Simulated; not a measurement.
# NaH4BrO2: ⁸¹Br NMR of the central transition

Cell: a Materials Project structure (computed, not necessarily an observed phase), atoms as given.

Space group P2_1/c (No. 14); a = 6.6437, b = 10.4712, c = 6.8005 Å, β = 113.45°.

```
site  Wyckoff  site symmetry       x       y       z
  Na       4e              1  0.0131  0.6677  0.9567
  H5       4e              1  0.2348  0.9625  0.8652
  H9       4e              1  0.3648  0.0158  0.7350
 H13       4e              1  0.6415  0.7896  0.5846
 H17       4e              1  0.7746  0.5979  0.2228
  Br       4e              1  0.2993  0.8854  0.2102
 O25       4e              1  0.7834  0.0107  0.2803
 O26       4e              1  0.2085  0.3142  0.8221
```

One atom of each set is listed.

Computed with an electronic-structure code: DFT, r2SCAN, plane waves and PAW, scalar-relativistic, 500 eV cutoff, Γ-centred 4×2×4 k-points, Fermi–Dirac smearing 0.02 eV.

⁸¹Br has I = 3/2 and Q = 257.9 mb (Pyykkö 2018); at 23.5 T its Larmor frequency is ν₀ = 271.2 MHz. Only the quadrupole interaction is simulated: positions count from each site's isotropic chemical shift, and shift anisotropy, dipolar and J coupling are left out.

(1) Simulate the second-order pattern (static powder, Gaussian broadening 10 kHz) of site Br (3 H at 2.35–2.36 Å; also 2 Na at 3.03–3.04 Å).

Results:

(1) The calculation gives C_Q = 17.7 MHz and η = 0.55, so ν_Q = 8.86 MHz and the centre of gravity lies at -118 ppm (-31.9 kHz).

(offset (kHz), height): (-163.4, 0), (-155.3, 5), (-147.1, 26), (-138.9, 39), (-130.7, 41), (-122.6, 43), (-114.4, 45), (-106.2, 47), (-98.1, 49), (-89.9, 52), (-81.7, 55), (-73.5, 60), (-65.4, 65), (-57.2, 74), (-49.0, 91), (-40.8, 97), (-32.7, 82), (-24.5, 75), (-16.3, 72), (-8.2, 71), (0.0, 70), (8.2, 65), (16.4, 65), (24.5, 81), (32.7, 100), (40.9, 66), (49.1, 45), (57.2, 40), (65.4, 36), (73.6, 24), (81.7, 4), (89.9, 0)

The largest force is 0.6 eV/Å, so the atoms aren't at the calculated equilibrium and relaxing them would move these values.

Timing: a run of the calculation behind this (32 atoms in its input) took 2.8 min of wall time on one thread of Arm Neoverse V1. The command was `dft run input.yaml --threads 1 --pin off --max-ram 2560MiB --backend cpu --events-out ev --progress --plain --runs-dir out`. The host was shared, and the program was a development build.
